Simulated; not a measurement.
## PbSe with Ba replacing Pb: Gradients around a point defect

Defect: Ba replacing Pb, neutral cell, 54 atoms; a supercell of PbSe (rock salt type, Fm-3m) built from an entry of the Crystallography Open Database (COD), with all atoms left at the host's positions.

```cif
data_BaPb26Se27
_symmetry_space_group_name_H-M 'Fm-3m'
_symmetry_Int_Tables_number 225
_cell_length_a 18.3639
_cell_length_b 18.3639
_cell_length_c 18.3639
_cell_angle_alpha 90.000
_cell_angle_beta 90.000
_cell_angle_gamma 90.000
loop_
_atom_site_label
_atom_site_type_symbol
_atom_site_symmetry_multiplicity
_atom_site_Wyckoff_symbol
_atom_site_fract_x
_atom_site_fract_y
_atom_site_fract_z
Ba Ba 4 a 0.0000 0.0000 0.0000
Pb2 Pb 48 h 0.1667 0.1667 0.0000
Pb5 Pb 32 f 0.3333 0.1667 0.1667
Pb15 Pb 24 e 0.5000 0.5000 0.3333
Se28 Se 32 f 0.1667 0.1667 0.1667
Se30 Se 24 e 0.5000 0.5000 0.1667
Se32 Se 48 i 0.5000 0.3333 0.3333
Se41 Se 4 b 0.5000 0.5000 0.5000
```

One atom of each set is listed; the run and its k-mesh use a cell of 54 atoms with edges of 12.99, 12.99, 12.99 Å.

Computed with an electronic-structure code: DFT, PBE, plane waves and PAW, scalar-relativistic, 420 eV cutoff, Γ-centred 2×2×2 k-points, Fermi–Dirac smearing 0.01 eV.

V_zz is the principal component of the electric field gradient with the largest magnitude, η = (V_xx − V_yy)/V_zz and C_Q = eQV_zz/h.

Moments used: Q(137Ba) = 236.0 mb. A dash for C_Q marks nuclei without such a moment.

Problem. What gradients do the nuclei at and around the defect feel?

Solution. The run is not spin-polarised.

```
site  atoms alike  distance (Å)  to the next image (Å)  V_zz (10²¹ V/m²)     η  C_Q (MHz)
  Ba            1          0.00                  12.99              0.00     –          0
Se30            6          3.06                  11.04            -10.47  0.00          –
 Pb2           12          4.33                   8.66             -0.30  0.67          –
Se28            8          5.30                   9.18              0.12  0.00          –
Pb15            6          6.12                   9.68              0.54  0.00          –
Se32           12          6.84                   6.84              0.22  0.16          –
 Pb5            8          7.50                   7.50            -0.068  0.00          –
Se41            1          9.18                   9.18              0.00     –          –
```

In the pure host every site is cubic and has no gradient, so all of these come from the defect and its images.

The impurity has 6 Se at 3.06 Å.

The defect repeats with the cell of 54 atoms, so it feels its images. Se32, Pb5 and Se41 lie about as near to a second image as to the first, so V_zz and η there (zeros too) aren't those beside a lone defect. Spin–orbit coupling is left out, which by the program's warning shifts gradients at and beside heavy atoms such as Pb by some per cent, and by up to a factor of two. With a gap of 0.4 eV on this mesh, small gradients can still move by 0.1 × 10²¹ V/m² or more as the k-mesh gets denser. The neighbours have not yet relaxed around the defect (largest force 0.53 eV/Å), and relaxing can change the values around it severalfold.

The run took 61 s of wall time (3.7 min of CPU time) and 7.6 GiB at its peak, on 4 threads of Intel Xeon Platinum 8375C CPU @ 2.90GHz (Ice Lake) (x86_64; 16 cores open to the job, memory cap 10.0 GiB, no GPU), a shared host with a load of 0.6 a core.
